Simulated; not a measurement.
Here is a calculation.

The input input.yaml:

```yaml
crystal:
  lattice:
    - [-2.4772904627, 2.4772904627, 3.6556712422]
    - [2.4772904627, -2.4772904627, 3.6556712422]
    - [2.4772904627, 2.4772904627, -3.6556712422]
  atoms:
    - { symbol: Si, position: [0.75, 0.25, 0.5] }
    - { symbol: Si, position: [0.0, 0.0, 0.0] }
    - { symbol: O, position: [0.875, 0.02821387, 0.65321387] }
    - { symbol: O, position: [0.77821387, 0.125, 0.15321387] }
    - { symbol: O, position: [0.97178613, 0.625, 0.84678613] }
    - { symbol: O, position: [0.375, 0.22178613, 0.34678613] }
hamiltonian:
  xc: pbe
  pseudopotentials: { kind: paw }
kpoints:
  mp_grid: { grid: [13, 13, 13] }
scf:
  occupations: { method: fermi_dirac, width: 0.05 }
output:
  forces: true
  stress: true
  eigenvalues: true
```

Potentials or basis: built-in PAW.

Run with:

```bash
$ dft run input.yaml --threads 2 --pin off --max-ram 5632MiB --backend cpu --events-out ev --progress --plain --runs-dir out
```

Question: Predict the pressure.

Answer: 4.4 GPa.

Question: What does it give for the band gap on the k mesh?

Answer: 5.92 eV, direct.

Forces on the atoms (eV/Å):
```
Si   0.000  0.000  0.000
Si   0.000  0.000  0.000
O   -0.271  0.000  0.000
O    0.000 -0.271  0.000
O    0.000  0.271  0.000
O    0.271  0.000  0.000
```

Caveat: odd divisions of the mesh miss points on the zone boundary, where band edges often lie, so the gap on the mesh can be too wide; the pressure holds a Pulay correction of +0.5 GPa for the finite cutoff. PBE gaps usually lie below the measured ones, often by a third to a half.

The PBE single point behind this (6 atoms in its input) needed 16 s on 2 threads of Arm Neoverse V2, with a peak memory of 0.55 GiB. The host was shared with other jobs. The program was a development build.
